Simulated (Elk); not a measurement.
## Run record: optical spectra of AgBr (Fm-3m)

Computed with LDA, all-electron APW+lo in Elk 11.2.3 with local patches, scalar-relativistic; not a measurement.

The folder already holds the converged ground state and the states on this k mesh.

The species files are Elk's own with the sphere radii set to Ag 2.6, Br 2.4 bohr.

Command:

```sh
OMP_NUM_THREADS=1 elk
```

Input:

```
tasks
  121

xctype
  3

rgkmax
  7.5

gmaxvr
  14.0

lmaxapw
  9

lmaxo
  7

lmaxi
  2

nrmtscf
  1.5

lradstp
  4

nempty
  19

epspot
  1e-06

epsengy
  0.0001

maxscl
  150

swidth
  0.004

lorbcnd
  .true.

nxlo
  3

intraband
  .false.

sppath
  './'

avec
  0.00000000000 5.42379743659 5.42379743659
  5.42379743659 0.00000000000 5.42379743659
  5.42379743659 5.42379743659 0.00000000000

atoms
  2
  'Ag.in'
  1
  0.000000000000 0.000000000000 0.000000000000   0.000 0.000 0.000
  'Br.in'
  1
  0.500000000000 0.500000000000 0.500000000000   0.000 0.000 0.000

ngridk
  16 16 16

wplot
  150 100 0
  0.007350 1.109830

optcomp
  1 1
  2 2
  3 3
```

Output (shortened where marked):

```
| Elk code version 11.2.3 started |

| Current task : 121 |

Info(dielectric):
 dielectric tensor written to EPSILON_ij.OUT
 optical conductivity written to SIGMA_ij.OUT
 for components
  i = 1, j = 1
  i = 2, j = 2
  i = 3, j = 3

| Elk code stopped |
```

The tasks finished; they iterate nothing.

### Optical peaks

Independent-particle optical response of a crystal from Kohn-Sham bands on the k mesh, Lorentzian lines, no local fields or excitons; Cartesian axes as in the input; highest local maxima between 0.6 eV and the top less 1.5 eV.

```json
{
  "Window top": "30 eV",
  "Line width": "0.1088 eV",
  "Further gaussian width": "0.3 eV",
  "Highest loss peak energy x": "21.35 eV",
  "Highest loss peak height x": "1.065",
  "Highest eps2 peak energy x": "4.299 eV",
  "Highest eps2 peak height x": "10.61"
}
```

Dielectric function:

| Quantity | Value |
| --- | --- |
| Line width | 0.1088 eV |
| Further gaussian width | 0.3 eV |

```csv
photon energy (eV),dielectric real xx,dielectric imag xx
1.2,7.359,0.093
2.4,9.373,1.362
3.6,10.51,6.711
4.8,0.873,8.348
6,1.364,4.511
7.2,2.184,4.317
8.4,0.568,4.203
9.6,0.357,3.752
10.8,-0.578,2.969
12,-0.76,1.986
13.2,-0.178,1.083
14.4,0.311,1.048
15.6,0.398,1.138
16.8,0.495,0.998
18,0.407,1.053
19.2,0.379,0.962
20.4,0.381,0.76
21.6,0.44,0.639
22.8,0.59,0.562
24,0.658,0.632
25.2,0.623,0.516
26.4,0.713,0.495
27.6,0.694,0.552
28.8,0.737,0.575
30,0.651,0.628
```

Optical constants:

Normal incidence from vacuum, light polarised along x.

| Item | Value |
| --- | --- |
| Line width | 0.1088 eV |
| Further gaussian width | 0.3 eV |

```csv
photon energy (eV),refractive index,extinction,reflectivity,loss function,absorption (×10⁵ cm⁻¹)
0.6,2.65,0.007,0.2043,0.0008,0.004
1.2,2.713,0.017,0.2128,0.0017,0.021
1.8,2.855,0.049,0.2316,0.0042,0.09
2.4,3.07,0.222,0.2608,0.0152,0.54
3,3.212,0.505,0.2861,0.029,1.536
3.6,3.39,0.99,0.3304,0.0431,3.611
4.2,3.05,1.739,0.372,0.0698,7.404
4.8,2.153,1.939,0.3715,0.1185,9.434
5.4,1.794,1.415,0.2683,0.1863,7.742
6,1.743,1.294,0.242,0.2031,7.868
6.6,1.724,1.12,0.2049,0.2163,7.49
7.2,1.874,1.152,0.2181,0.1845,8.406
7.8,1.773,1.353,0.255,0.1939,10.69
8.4,1.551,1.355,0.2565,0.2337,11.54
9,1.491,1.277,0.239,0.2563,11.65
9.6,1.436,1.306,0.2482,0.2641,12.71
10.2,1.311,1.398,0.281,0.2717,14.45
10.8,1.106,1.342,0.2907,0.3245,14.69
11.4,0.978,1.282,0.2959,0.3709,14.81
12,0.827,1.201,0.3083,0.4392,14.61
12.6,0.662,1.021,0.3041,0.6169,13.04
13.2,0.678,0.799,0.2147,0.8987,10.69
13.8,0.766,0.674,0.1424,0.9534,9.422
14.4,0.838,0.625,0.1107,0.8768,9.127
15,0.89,0.614,0.0984,0.7993,9.33
15.6,0.895,0.635,0.1038,0.7833,10.05
16.2,0.863,0.593,0.0968,0.8514,9.732
16.8,0.897,0.556,0.0818,0.8041,9.469
17.4,0.932,0.579,0.0836,0.7445,10.21
18,0.876,0.601,0.097,0.8266,10.96
18.6,0.872,0.572,0.0896,0.8442,10.78
19.2,0.841,0.573,0.095,0.8996,11.14
19.8,0.798,0.538,0.0936,1,10.79
20.4,0.784,0.484,0.0822,1.052,10.01
21,0.783,0.45,0.0739,1.06,9.581
21.6,0.78,0.41,0.0648,1.061,8.966
22.2,0.796,0.355,0.0501,0.9807,7.993
22.8,0.838,0.335,0.0397,0.8466,7.748
23.4,0.862,0.331,0.036,0.7851,7.85
24,0.886,0.357,0.0381,0.7596,8.675
24.6,0.837,0.365,0.0456,0.8788,9.103
25.2,0.846,0.305,0.0333,0.788,7.784
25.8,0.863,0.308,0.0319,0.754,8.052
26.4,0.889,0.278,0.0246,0.6565,7.445
27,0.901,0.317,0.0297,0.6867,8.675
27.6,0.889,0.31,0.0296,0.7018,8.681
28.2,0.897,0.297,0.0268,0.6682,8.488
28.8,0.914,0.314,0.0282,0.658,9.179
29.4,0.905,0.342,0.0336,0.7066,10.18
30,0.882,0.356,0.0384,0.7679,10.83
```

Keep in mind: semilocal gaps are low, and what follows the gap (onsets, screening, light masses) shifts with it; filled d bands lie too high at this level, so their transitions start too early; the listed cell is idealised, measured hot or off later refinements; this read-out of Elk was held against a second program or published values on a few crystals only; spectra summed at the mesh points alone.

It took 43 s on 1 thread of Arm Neoverse V2 (shared host), peak memory 0.05 GiB.
